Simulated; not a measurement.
# BiS2: properties at the relaxed cell

One table from this session's results is given with a row withheld; the runs are named, their logs left out.

Computed with an electronic-structure code (DFT PBE, scalar-relativistic, plane waves, PAW, unless a step's input says otherwise).

## The system as given

The structure is monoclinic, space group C2/m (No. 12). The conventional cell has a = 15.943 Å, b = 4.084 Å, c = 11.879 Å, α = 90.00°, β = 127.21°, γ = 90.00°. Around Bi (site symmetry m) lie 5 S at 2.62 to 2.92 Å. Bi (site symmetry m) has 5 S at 2.62 to 2.88 Å as nearest neighbours. S (site symmetry m) is surrounded by 3 Bi at 2.62 to 2.82 Å. Around S (site symmetry m) lie 3 Bi at 2.62 to 2.85 Å. Around S (site symmetry m) lie 1 S at 2.08 Å and 2 Bi at 2.88 Å. Around S (site symmetry m) lie 1 S at 2.09 Å and 2 Bi at 2.92 Å.

Coordinates:

```cif
data_structure
_symmetry_space_group_name_H-M 'P 1'
_symmetry_Int_Tables_number 1
_cell_length_a 8.2290
_cell_length_b 8.2290
_cell_length_c 11.8789
_cell_angle_alpha 125.865
_cell_angle_beta 125.865
_cell_angle_gamma 28.734
_cell_volume 307.97
loop_
_atom_site_label
_atom_site_type_symbol
_atom_site_fract_x
_atom_site_fract_y
_atom_site_fract_z
_atom_site_occupancy
Bi1 Bi 0.70001 0.70001 0.59666 1
Bi2 Bi 0.61020 0.61020 0.89888 1
Bi3 Bi 0.38980 0.38980 0.10112 1
Bi4 Bi 0.29999 0.29999 0.40334 1
S1 S 0.65732 0.65732 0.34592 1
S2 S 0.20857 0.20857 0.84881 1
S3 S 0.07894 0.07894 0.04073 1
S4 S 0.79143 0.79143 0.15119 1
S5 S 0.96377 0.96377 0.54955 1
S6 S 0.92106 0.92106 0.95927 1
S7 S 0.34268 0.34268 0.65408 1
S8 S 0.03623 0.03623 0.45045 1
```

It goes back to an entry of the Materials Project, which need not be the stable form.

It is the result of an earlier relaxation at this level (volume 25.66 Å³/atom; gap on the mesh: 1.16 eV).

The first run:

input.yaml

```yaml
crystal:
  lattice:
    - [7.8910099183, -2.0212550415, -0.0501978082]
    - [7.8910099183, 2.0212550415, -0.0501978082]
    - [-7.0519164871, 0.0, 9.4096493832]
  atoms:
    - { symbol: Bi, position: [0.7000131993, 0.7000131993, 0.5966598512] }
    - { symbol: Bi, position: [0.6102012388, 0.6102012388, 0.8988831704] }
    - { symbol: Bi, position: [0.3897987612, 0.3897987612, 0.1011168296] }
    - { symbol: Bi, position: [0.2999868007, 0.2999868007, 0.4033401488] }
    - { symbol: S, position: [0.6573232517, 0.6573232517, 0.3459168491] }
    - { symbol: S, position: [0.208573942, 0.208573942, 0.8488085863] }
    - { symbol: S, position: [0.0789377392, 0.0789377392, 0.0407268084] }
    - { symbol: S, position: [0.791426058, 0.791426058, 0.1511914137] }
    - { symbol: S, position: [0.9637707057, 0.9637707057, 0.5495540982] }
    - { symbol: S, position: [0.9210622608, 0.9210622608, 0.9592731916] }
    - { symbol: S, position: [0.3426767483, 0.3426767483, 0.6540831509] }
    - { symbol: S, position: [0.0362292943, 0.0362292943, 0.4504459018] }
basis:
  ecutwfc: 420
kpoints:
  mp_grid: { grid: [8, 8, 4] }
hamiltonian:
  xc: pbe
scf:
  occupations: { method: gaussian, width: 0.02 }
output:
  forces: true
  stress: true
  eigenvalues: true
relax:
  adjacent_minimum: "off"
  f_tol: 0.01
  max_steps: 30
  cell: { stress_tol: 0.1, fix: [volume] }
```

Started as:

```
$ dft run input.yaml --threads 8 --pin off --max-ram 22528MiB --backend cpu --events-out ev --progress --plain --runs-dir out
```

Among the steps run: Point at V/V0 = 0.97; Volume × 1.03; Point at V/V0 = 0.94; Point at V/V0 = 1.06; The cell scaled to 0.91 of its volume; Point at V/V0 = 1.10; Point at V/V0 = 0.88.

One table of the session follows, with a row left open; its other results are not shown here.

It belongs to the step «Equation of state». 

```
volume (Å³/atom)  energy above the lowest point (meV/atom)  pressure (GPa)  gap on the mesh (eV)
          22.585                                      31.3            4.14                  1.05
          23.354                                      15.4            2.57                  1.08
          24.124                                       6.0            1.42                  1.10
          24.894                                       1.3            0.59                  1.13
          25.664                                       0.0            0.01                  1.16
          26.434                                         ?               ?                     ?
          27.204                                       3.6           -0.64                  1.18
          28.231                                       8.3           -0.80                  1.21
```

Q: Estimate the row for volume (Å³/atom) = 26.434 from the others.

Worked estimate for «energy above the lowest point (meV/atom)». A straight line through the neighbours (25.664, 0.0) and (27.204, 3.6) gives 0.0 + (3.6 − 0.0) × (26.434 − 25.664) / (27.204 − 25.664) = 1.8; a parabola fitted to 4 rows on both sides gives 1.1.

**Answer.** energy above the lowest point (meV/atom): 1.0; pressure (GPa): -0.40; gap on the mesh (eV): 1.17. In «energy above the lowest point (meV/atom)» the line misses by +0.8 and the parabola by +0.1.

Wall times with 12 atoms in the input, where recorded: PBE cell relaxation, 2.1 min on 8 threads of Arm Neoverse V2; PBE fixed-volume relaxation (7 runs), 1.7 to 3.2 min each on 8 threads of Intel Xeon at 2.7 GHz. The times give a sense of scale, and aren't a controlled comparison. The hosts were shared, and the program was a development build.
